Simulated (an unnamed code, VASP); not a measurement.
**GaAs: VASP beside the unnamed code**

```
CELL_PARAMETERS angstrom
3.99359 0.00000 0.00000
-1.99680 3.45855 0.00000
0.00000 0.00000 6.58611
ATOMIC_POSITIONS crystal
As 0.66667 0.33333 0.87402
As 0.33333 0.66667 0.37402
Ga 0.66667 0.33333 0.49998
Ga 0.33333 0.66667 0.99998
```

Measurements of this composition are mostly on another form, of space group No. 216.

Alike in both runs: task single point; functional PBE; k mesh 8 × 8 × 4; occupations gaussian, width 0.028 eV; no spin polarisation.

|  | VASP | unnamed code |
| --- | --- | --- |
| version | VASP 6.6.1 | unnamed code |
| potentials or method | VASP PAW PBE potentials, release 64 (As, Ga_d) | unnamed-code PAW |
| plane-wave cutoff (eV) | 520 | 420 |
| valence electrons in the cell | 36 | 56 |

```csv
,VASP,unnamed code,unnamed code less VASP
gap on the k mesh at the Fermi level (eV),0.47,0.47,-0.004
least direct gap on the mesh (eV),0.47,0.47,-0.004
pressure (GPa),2.9,2.7,-0.19
largest component of the traceless stress (GPa),0.07,0.08,+0.005
rms of the force components (eV/Å),0.008,0.008,-0.0004
```

Atom by atom the forces differ by 0.000 eV/Å (rms over components). The functional is the same, so the differences come from potentials, cutoffs and numerics. The two sets of potentials don't hold the same shells in valence.

A k mesh can miss the band edges. As with any semilocal functional, this PBE gap is likely too small.

Cost of the runs:

|  | VASP | unnamed code |
| --- | --- | --- |
| wall time | not given | 6.9 s |
| run on | 1 core | 2 threads |
| processor | Intel Xeon Platinum 8488C (Sapphire Rapids) | Intel Xeon at 2.5 GHz (Skylake/Cascade Lake) |
| launch command | `mpirun -np 1 vasp_std > vasp.out` | `dft run input.yaml --threads 2 --pin off --max-ram 5632MiB --backend cpu --events-out ev --progress --plain --runs-dir out` |

Each run was timed once on a host shared with other jobs, which can slow it. A run may also have computed things that aren't shown. The unnamed code was a development build.
